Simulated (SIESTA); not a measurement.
# K2Se under changes of volume

One of the cells (37.690 Å³/atom); the others are scaled copies at fixed shape and fractional positions:

```
Se K
1.0
     0.00000    3.83800    3.83800
     3.83800    0.00000    3.83800
     3.83800    3.83800    0.00000
Se K
1 2
Direct
  0.00000 0.00000 0.00000
  0.75000 0.75000 0.75000
  0.25000 0.25000 0.25000
```

```yaml
Program: SIESTA 5.4.2
Functional: PBEsol
Potentials_or_basis: PseudoDojo 0.4 standard (PBEsol files)
Basis: DZP (energy shift 0.003 Ry; two zetas on semicore shells; d shell added on K)
Grid_cutoff: 800 Ry
Energy_shift: 0.003 Ry
k_mesh: 6 × 6 × 6
Occupations: fermi-dirac, width 0.05 eV
Spin: no spin polarisation
```

```csv
volume (Å³/atom),energy over the lowest point (meV/atom),pressure (GPa),gap on the mesh (eV)
35.428,3.33,0.8,2.26
36.182,0.74,0.3,2.21
36.936,0.00,0.0,2.17
37.690,0.99,-0.4,2.12
38.444,3.52,-0.7,2.08
39.197,?,?,?
39.951,12.75,-1.2,1.99
```

**Question.** What does the run at 39.197 Å³/atom give?

**Answer.** Energy over the lowest point 7.47 meV/atom; pressure -1.0 GPa; gap on the mesh 2.04 eV.

Worked out: A Birch-Murnaghan fit of order 3 (a polynomial in V^(-2/3)) to the other rows has its minimum at 36.87 Å³/atom with B0 = V·E''(V) = 17.9 GPa and B' = 3.4. It gives 7.48 meV/atom at 39.197 Å³/atom, against the run's 7.47, and -dE/dV = -1.0 GPa, against -1.0. A straight line through the other rows of the gap, of slope -2.23 eV per unit of ln V, gives 2.03 eV, against the run's 2.04.

Energies are extrapolated to zero smearing.

Caveats: the basis of atomic orbitals isn't converged, which shifts pressures, moduli and gaps.

A mesh can miss the band edges. Spin-orbit coupling on Se is left out.

Timing: 7 timed runs behind this (PBEsol single point; inputs of 3 atoms) needed 50 to 58 s of wall time each (median 55 s), on one thread of Arm Neoverse V2. Launch command of the longest: `siesta < K2Se.fdf > K2Se.out 2>&1`. The hosts were shared with other jobs, which can slow a run.
